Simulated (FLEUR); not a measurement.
# RuRh (P-6m2) in FLEUR: notebook

Runs on RuRh. Level: LDA. Tasks: band structure, equation of state.

Everything below comes from runs of FLEUR MaX-R8.1 (later development tree). Logs are shortened: lines on timing, memory, paths and dates and some standing lists are left out, and cuts for length are marked.

### 1 The crystal as given

Symmetry: P-6m2, No. 187, hexagonal system. Conventional cell: a = 2.709 Å, b = 2.709 Å, c = 4.298 Å, α = 90.00°, β = 90.00°, γ = 120.00°. Rh (site symmetry -6m2) has 6 Ru at 2.66 Å and 6 Rh at 2.71 Å as nearest neighbours. Around Ru (site symmetry -6m2) lie 6 Rh at 2.66 Å and 6 Ru at 2.71 Å.

The cell comes from a database or a generator and needn't be the stable form of this composition.

### 2 Band structure, LDA

Contents of inp.xml:

```xml
<?xml version="1.0" encoding="UTF-8" standalone="no"?>
<fleurInput fleurInputVersion="0.39">
   <comment>
      RuRh                                                                                                
   </comment>
   <calculationSetup>
      <cutoffs Kmax="4.21" Gmax="13.0" GmaxXC="13.0" numbands="0"/>
      <scfLoop itmax="60" minDistance="0.00001" maxIterBroyd="15" imix="Anderson" alpha="0.05" precondParam="0.0" spinf="2.0" sdNocoIR="T"/>
      <coreElectrons ctail="T" frcor="F" kcrel="0" coretail_lmax="0"/>
      <xcFunctional name="vwn" relativisticCorrections="F"/>
      <magnetism jspins="1"/>
      <soc l_soc="F" theta="0.0" phi="0.0" spav="F"/>
      <expertModes spex="0" secvar="F"/>
      <geometryOptimization l_f="F" forcealpha="1.0" forcemix="BFGS" epsdisp="0.00001" epsforce="0.00001"/>
      <ldaU l_linMix="F" mixParam="0.05" spinf="1.0"/>
   </calculationSetup>
   <cell>
      <bzIntegration valenceElectrons="33.0" mode="hist" fermiSmearingEnergy="0.00183747">
         <kPointListSelection listName="default-1"/>
         <!-- k-points included here -->
         <xi:include xmlns:xi="http://www.w3.org/2001/XInclude" href="kpts.xml"> </xi:include>
      </bzIntegration>
      <!-- symmetry operations included here -->
      <xi:include xmlns:xi="http://www.w3.org/2001/XInclude" href="sym.xml"> </xi:include>
      <bulkLattice scale="1.0">
         <bravaisMatrix>
[... 33 lines left out ...]
         </electronConfig>
         <energyParameters s="5" p="5" d="4" f="4"/>
         <lo type="SCLO" l="0" n="4" eDeriv="0"/>
         <lo type="SCLO" l="1" n="4" eDeriv="0"/>
         <lo type="SCLO" l="1" n="4" eDeriv="1"/>
         <lo type="SCLO" l="2" n="4" eDeriv="2"/>
         <lo type="SCLO" l="3" n="4" eDeriv="2"/>
      </species>
   </atomSpecies>
   <atomGroups>
      <atomGroup species="Rhodium (Rh)">
         <relPos label="                   1">-1.000/3.000 1.000/3.000 .0000000000</relPos>
         <force calculate="T" relaxXYZ="TTT"/>
      </atomGroup>
      <atomGroup species="Ruthenium (Ru)">
         <relPos label="                   2">.0000000000 .0000000000 1.000/2.000</relPos>
         <force calculate="T" relaxXYZ="TTT"/>
      </atomGroup>
   </atomGroups>
   <output dos="F" band="F" slice="F">
      <checks vchk="F" cdinf="F"/>
      <bandDOS minEnergy="-.5*Htr" maxEnergy="0.5*Htr" sigma="0.015" storeEVData="T"/>
      <vacuumDOS vacdos="F" integ="F" star="F" nstars="0" locx1="0.0" locy1="0.0" locx2="0.0" locy2="0.0" nstm="0" tworkf="0.0"/>
      <unfoldingBand unfoldBand="F" supercellX="1" supercellY="1" supercellZ="1"/>
      <plotting iplot="0" polar="F">
         <plot TwoD="T" vec1="  1.0  0.0  0.0" vec2="  0.0  1.0  0.0" vec3="  0.0  0.0  1.0" zero="  0.0  0.0  0.0" file="plot"/>
      </plotting>
      <chargeDensitySlicing numkpt="0" minEigenval="0.0" maxEigenval="0.0" nnne="0" pallst="F"/>
      <specialOutput eonly="F"/>
      <moessbauerParams electricFieldGradient="T" isomerShift="T" coreHyperfine="T" valenceHyperfine="T"/>
      <magneticCircularDichroism mcd="F" energyLo="-10.0" energyUp="0.0"/>
   </output>
  <!-- We include the file relax.xml here to enable relaxations (see documentation) -->
  <xi:include xmlns:xi="http://www.w3.org/2001/XInclude" href="relax.xml"> <xi:fallback/> </xi:include>
</fleurInput>
```

Contents of crystal.txt:

```
RuRh
&input cartesian=F /
2.7094150211  0.0000000000  0.0000000000
-1.3547075106  2.3464222377  0.0000000000
0.0000000000  0.0000000000  4.2983681000
1.8897261246
1.0 1.0 1.0

2
45 0.6666666667  0.3333333333  0.0000000000
44 0.0000000000  0.0000000000  0.5000000000

&kpt div1=11 div2=11 div3=6 gamma=T /
```

Contents of inp.xml (bands):

```
<?xml version="1.0" encoding="UTF-8" standalone="no"?>
<fleurInput fleurInputVersion="0.39">
   <comment>
      RuRh                                                                                                
   </comment>
   <calculationSetup>
      <cutoffs Kmax="4.21" Gmax="13.0" GmaxXC="13.0" numbands="0"/>
      <scfLoop itmax="60" minDistance="0.00001" maxIterBroyd="15" imix="Anderson" alpha="0.05" precondParam="0.0" spinf="2.0" sdNocoIR="T"/>
      <coreElectrons ctail="T" frcor="F" kcrel="0" coretail_lmax="0"/>
      <xcFunctional name="vwn" relativisticCorrections="F"/>
      <magnetism jspins="1"/>
      <soc l_soc="F" theta="0.0" phi="0.0" spav="F"/>
      <expertModes spex="0" secvar="F"/>
      <geometryOptimization l_f="F" forcealpha="1.0" forcemix="BFGS" epsdisp="0.00001" epsforce="0.00001"/>
      <ldaU l_linMix="F" mixParam="0.05" spinf="1.0"/>
   </calculationSetup>
   <cell>
      <bzIntegration valenceElectrons="33.0" mode="hist" fermiSmearingEnergy="0.00183747">
         <kPointListSelection listName="path-1"/>
         <!-- k-points included here -->
         <xi:include xmlns:xi="http://www.w3.org/2001/XInclude" href="kpts.xml"> </xi:include>
      </bzIntegration>
      <!-- symmetry operations included here -->
      <xi:include xmlns:xi="http://www.w3.org/2001/XInclude" href="sym.xml"> </xi:include>
      <bulkLattice scale="1.0">
[... 34 lines left out ...]
         </electronConfig>
         <energyParameters s="5" p="5" d="4" f="4"/>
         <lo type="SCLO" l="0" n="4" eDeriv="0"/>
         <lo type="SCLO" l="1" n="4" eDeriv="0"/>
         <lo type="SCLO" l="1" n="4" eDeriv="1"/>
         <lo type="SCLO" l="2" n="4" eDeriv="2"/>
         <lo type="SCLO" l="3" n="4" eDeriv="2"/>
      </species>
   </atomSpecies>
   <atomGroups>
      <atomGroup species="Rhodium (Rh)">
         <relPos label="                   1">-1.000/3.000 1.000/3.000 .0000000000</relPos>
         <force calculate="T" relaxXYZ="TTT"/>
      </atomGroup>
      <atomGroup species="Ruthenium (Ru)">
         <relPos label="                   2">.0000000000 .0000000000 1.000/2.000</relPos>
         <force calculate="T" relaxXYZ="TTT"/>
      </atomGroup>
   </atomGroups>
   <output dos="F" band="T" slice="F">
      <checks vchk="F" cdinf="F"/>
      <bandDOS minEnergy="-.5*Htr" maxEnergy="0.5*Htr" sigma="0.015" storeEVData="T"/>
      <vacuumDOS vacdos="F" integ="F" star="F" nstars="0" locx1="0.0" locy1="0.0" locx2="0.0" locy2="0.0" nstm="0" tworkf="0.0"/>
      <unfoldingBand unfoldBand="F" supercellX="1" supercellY="1" supercellZ="1"/>
      <plotting iplot="0" polar="F">
         <plot TwoD="T" vec1="  1.0  0.0  0.0" vec2="  0.0  1.0  0.0" vec3="  0.0  0.0  1.0" zero="  0.0  0.0  0.0" file="plot"/>
      </plotting>
      <chargeDensitySlicing numkpt="0" minEigenval="0.0" maxEigenval="0.0" nnne="0" pallst="F"/>
      <specialOutput eonly="F"/>
      <moessbauerParams electricFieldGradient="T" isomerShift="T" coreHyperfine="T" valenceHyperfine="T"/>
      <magneticCircularDichroism mcd="F" energyLo="-10.0" energyUp="0.0"/>
   </output>
  <!-- We include the file relax.xml here to enable relaxations (see documentation) -->
  <xi:include xmlns:xi="http://www.w3.org/2001/XInclude" href="relax.xml"> <xi:fallback/> </xi:include>
</fleurInput>
```

Potentials or basis: all-electron, FLAPW.

Started as:

```
> inpgen -f crystal.txt -profile fastHighL
> # inp.xml edited to the form shown
> fleur_MPI
> fleur_MPI   # second run, on inp.xml (bands)
```

Standard output:

```text
Welcome to FLEUR        (www.flapw.de)
      MaX-Release 8.1          (www.max-centre.eu)

 ========== k-point set info ==========
 Selected k-point list: default-1
 k-point list type: mesh
 11 x 11 x 6
 Number of k points: 64

 ------------Calculation Setup---------------------------
 Number of MPI-tasks      :            1
 Number of PE/node        :            1
 Number of OMP-threads    :            1
 Most efficient MPI parallelization for:
           1           2           4           8          16          32          64
 Additional eigenvalue parallelization possible
 Number of basis functions:          318
 Approximate size of matrices (H+S) per k-point:         0.003 GB
 --------------------------------------------------------
 Iteration:     1   Distance:      19.21116496 me/bohr^3
 Iteration:     2   Distance:      16.87439627 me/bohr^3
 Iteration:     3   Distance:       5.78488504 me/bohr^3
 Iteration:     4   Distance:       4.66146851 me/bohr^3
 Iteration:     5   Distance:       6.17798637 me/bohr^3
 Iteration:     6   Distance:       1.15995749 me/bohr^3
 Iteration:     7   Distance:       0.81292875 me/bohr^3
 Iteration:     8   Distance:       0.10612436 me/bohr^3
 Iteration:     9   Distance:       0.10237641 me/bohr^3
 Iteration:    10   Distance:       0.03755994 me/bohr^3
 Iteration:    11   Distance:       0.03072569 me/bohr^3
 Iteration:    12   Distance:       0.00212247 me/bohr^3
 Iteration:    13   Distance:       0.00090153 me/bohr^3
 Iteration:    14   Distance:       0.00062468 me/bohr^3
 Iteration:    15   Distance:       0.00004895 me/bohr^3
 Iteration:    16   Distance:       0.00004425 me/bohr^3
 Iteration:    17   Distance:       0.00003691 me/bohr^3
 Iteration:    18   Distance:       0.00001048 me/bohr^3
 Iteration:    19   Distance:       0.00000360 me/bohr^3

 ********************************************************************
 Run finished successfully
 Stop message:
   all done
 ********************************************************************
```

Run time: 72 s. Hardware: 1 thread of Arm Neoverse V1, shared host; peak memory 0.06 GiB.

Results:

```
Free energy                                           : -253288.5183 eV
Band gap along the path                               : none (metal or under the smearing width)
Valence electrons inside the program's atomic spheres : Rh 15.34; Ru 14.13 (radii Rh 2.33, Ru 2.33 bohr)
```

Levels at the corners of the path, in eV from the Fermi level:
| point | band 12 | band 13 | band 14 | band 15 | band 16 | band 17 | band 18 | band 19 | band 20 | band 21 |
| --- | --- | --- | --- | --- | --- | --- | --- | --- | --- | --- |
| Γ | -3.11 | -2.88 | -2.20 | -2.20 | -1.98 | -1.98 | 0.60 | 0.60 | 0.90 | 9.38 |
| M | -3.43 | -2.53 | -2.27 | -1.95 | 0.32 | 1.19 | 1.59 | 3.32 | 5.49 | 10.45 |
| K | -4.07 | -3.48 | -3.01 | -1.52 | 0.21 | 0.46 | 0.71 | 6.41 | 6.57 | 6.64 |
| Γ | -3.11 | -2.88 | -2.20 | -2.20 | -1.98 | -1.98 | 0.60 | 0.60 | 0.90 | 9.38 |
| A | -3.34 | -3.34 | -2.98 | -2.98 | -2.91 | -0.40 | -0.40 | 0.27 | 0.27 | 14.46 |
| L | -4.69 | -1.97 | -1.18 | -0.36 | 0.18 | 0.41 | 1.60 | 2.66 | 3.01 | 9.44 |
| H | -4.38 | -3.34 | -2.81 | -1.72 | -1.57 | 0.31 | 0.79 | 7.39 | 8.11 | 9.72 |
| A | -3.34 | -3.34 | -2.98 | -2.98 | -2.91 | -0.40 | -0.40 | 0.27 | 0.27 | 14.46 |
| L | -4.69 | -1.97 | -1.18 | -0.36 | 0.18 | 0.41 | 1.60 | 2.66 | 3.01 | 9.44 |
| M | -3.43 | -2.53 | -2.27 | -1.95 | 0.32 | 1.19 | 1.59 | 3.32 | 5.49 | 10.45 |
| K | -4.07 | -3.48 | -3.01 | -1.52 | 0.21 | 0.46 | 0.71 | 6.41 | 6.57 | 6.64 |
| H | -4.38 | -3.34 | -2.81 | -1.72 | -1.57 | 0.31 | 0.79 | 7.39 | 8.11 | 9.72 |

Core levels (eV from the Fermi level):
| atom | levels |
| --- | --- |
| 1 Rh | 1s1/2 -22993.2, 2s1/2 -3330.8, 2p1/2 -3085.6, 2p3/2 -2941.2, 3s1/2 -591.9, 3p1/2 -495.9, 3p3/2 -471.0, 3d3/2 -300.3, 3d5/2 -295.4 |
| 2 Ru | 1s1/2 -21893.9, 2s1/2 -3145.4, 2p1/2 -2908.1, 2p3/2 -2777.4, 3s1/2 -550.7, 3p1/2 -458.6, 3p3/2 -436.4, 3d3/2 -272.7, 3d5/2 -268.3 |

### 3 Equation of state, LDA, 12.84 Å³/atom (volume scaled by 0.94)

Changes to inp.xml since step 2:

```diff
@@ -6,3 +6,3 @@
    <calculationSetup>
-      <cutoffs Kmax="4.21" Gmax="13.0" GmaxXC="13.0" numbands="0"/>
+      <cutoffs Kmax="4.34" Gmax="13.4" GmaxXC="13.4" numbands="0"/>
       <scfLoop itmax="60" minDistance="0.00001" maxIterBroyd="15" imix="Anderson" alpha="0.05" precondParam="0.0" spinf="2.0" sdNocoIR="T"/>
@@ -24,3 +24,3 @@
       <xi:include xmlns:xi="http://www.w3.org/2001/XInclude" href="sym.xml"> </xi:include>
-      <bulkLattice scale="1.0">
+      <bulkLattice scale="0.9795861087">
          <bravaisMatrix>
@@ -34,3 +34,3 @@
       <species name="Rhodium (Rh)" element="Rh" atomicNumber="45">
-         <mtSphere radius="2.33" gridPoints="771" logIncrement="0.017"/>
+         <mtSphere radius="2.26" gridPoints="771" logIncrement="0.017"/>
          <atomicCutoffs lmax="9" lnonsphr="9"/>
@@ -51,3 +51,3 @@
       <species name="Ruthenium (Ru)" element="Ru" atomicNumber="44">
-         <mtSphere radius="2.33" gridPoints="771" logIncrement="0.016"/>
+         <mtSphere radius="2.26" gridPoints="771" logIncrement="0.016"/>
          <atomicCutoffs lmax="9" lnonsphr="9"/>
```

Potentials or basis: all-electron, FLAPW.

Started as:

```
> inpgen -f crystal.txt -profile fastHighL
> # inp.xml edited to the form shown
> fleur_MPI
```

It took 71 s on 1 thread of Arm Neoverse V1, shared host; peak memory 0.08 GiB.

It converged, with:

```
Free energy                                           : -253288.5418 eV
Band gap on the k mesh                                : none (metal or under the smearing width)
Valence electrons inside the program's atomic spheres : Rh 15.17; Ru 13.97 (radii Rh 2.26, Ru 2.26 bohr)
```

### 4 Equation of state, LDA, 13.12 Å³/atom (volume scaled by 0.96)

Changes to inp.xml since step 3:

```diff
@@ -24,3 +24,3 @@
       <xi:include xmlns:xi="http://www.w3.org/2001/XInclude" href="sym.xml"> </xi:include>
-      <bulkLattice scale="0.9795861087">
+      <bulkLattice scale="0.9864848297">
          <bravaisMatrix>
```

Started as:

```
> inpgen -f crystal.txt -profile fastHighL
> # inp.xml edited to the form shown
> fleur_MPI
```

Run time: 75 s. Hardware: 1 thread of Arm Neoverse V1, shared host; peak memory 0.08 GiB.

The run converged. Its results:

- Free energy: -253288.5575 eV
- Band gap on the k mesh: none (metal or under the smearing width)
- Valence electrons inside the program's atomic spheres: Rh 15.14; Ru 13.93 (radii Rh 2.26, Ru 2.26 bohr)

### 5 Equation of state, LDA, 13.66 Å³/atom

Changes to inp.xml since step 4:

```diff
@@ -24,3 +24,3 @@
       <xi:include xmlns:xi="http://www.w3.org/2001/XInclude" href="sym.xml"> </xi:include>
-      <bulkLattice scale="0.9864848297">
+      <bulkLattice scale="1.0000000000">
          <bravaisMatrix>
```

Started as:

```
> inpgen -f crystal.txt -profile fastHighL
> # inp.xml edited to the form shown
> fleur_MPI
```

Wall time 81 s (1 thread of Arm Neoverse V1, shared host); peak memory 0.09 GiB.

Results (log left out):

```
Free energy                                           : -253288.5174 eV
Band gap on the k mesh                                : none (metal or under the smearing width)
Valence electrons inside the program's atomic spheres : Rh 15.07; Ru 13.87 (radii Rh 2.26, Ru 2.26 bohr)
```

### 6 Equation of state, LDA, 14.21 Å³/atom (volume scaled by 1.04)

Changes to inp.xml since step 5:

```diff
@@ -24,3 +24,3 @@
       <xi:include xmlns:xi="http://www.w3.org/2001/XInclude" href="sym.xml"> </xi:include>
-      <bulkLattice scale="1.0000000000">
+      <bulkLattice scale="1.0131594038">
          <bravaisMatrix>
```

Potentials or basis: all-electron, FLAPW.

Started as:

```
> inpgen -f crystal.txt -profile fastHighL
> # inp.xml edited to the form shown
> fleur_MPI
```

It took 86 s on 1 thread of Arm Neoverse V1, shared host; peak memory 0.09 GiB.

Results (log left out):

| Property | Result |
| --- | --- |
| Free energy | -253288.3995 eV |
| Band gap on the k mesh | none (metal or under the smearing width) |
| Valence electrons inside the program's atomic spheres | Rh 15.02; Ru 13.81 (radii Rh 2.26, Ru 2.26 bohr) |

### 7 Equation of state, LDA, 14.48 Å³/atom (volume scaled by 1.06)

Changes to inp.xml since step 6:

```diff
@@ -24,3 +24,3 @@
       <xi:include xmlns:xi="http://www.w3.org/2001/XInclude" href="sym.xml"> </xi:include>
-      <bulkLattice scale="1.0131594038">
+      <bulkLattice scale="1.0196128224">
          <bravaisMatrix>
```

Started as:

```
> inpgen -f crystal.txt -profile fastHighL
> # inp.xml edited to the form shown
> fleur_MPI
```

Wall time 90 s (1 thread of Arm Neoverse V1, shared host); peak memory 0.09 GiB.

Results (log left out):

| Item | Value |
| --- | --- |
| Free energy | -253288.3170 eV |
| Band gap on the k mesh | none (metal or under the smearing width) |
| Valence electrons inside the program's atomic spheres | Rh 15.00; Ru 13.78 (radii Rh 2.26, Ru 2.26 bohr) |

### 8 Equation of state, LDA

No new run: the results of the series are fitted here.

Results:

```yaml
Equilibrium_volume: 13.15 Å³/atom
Bulk_modulus_at_fixed_shape_and_positions: 345 GPa
Pressure_derivative_of_the_bulk_modulus: "5.0 (rough: it moves with the points fitted)"
```

Energy against volume, from the lowest point:
```
volume (Å³/atom)  energy (meV/atom)
          12.843               7.86
          13.117               0.00
          13.663              20.08
          14.210              79.02
          14.483             120.26
```

Caveat: the cell was scaled at fixed shape and fractional positions, which overstates the stiffness of a crystal with free parameters, most of all of layers and chains.
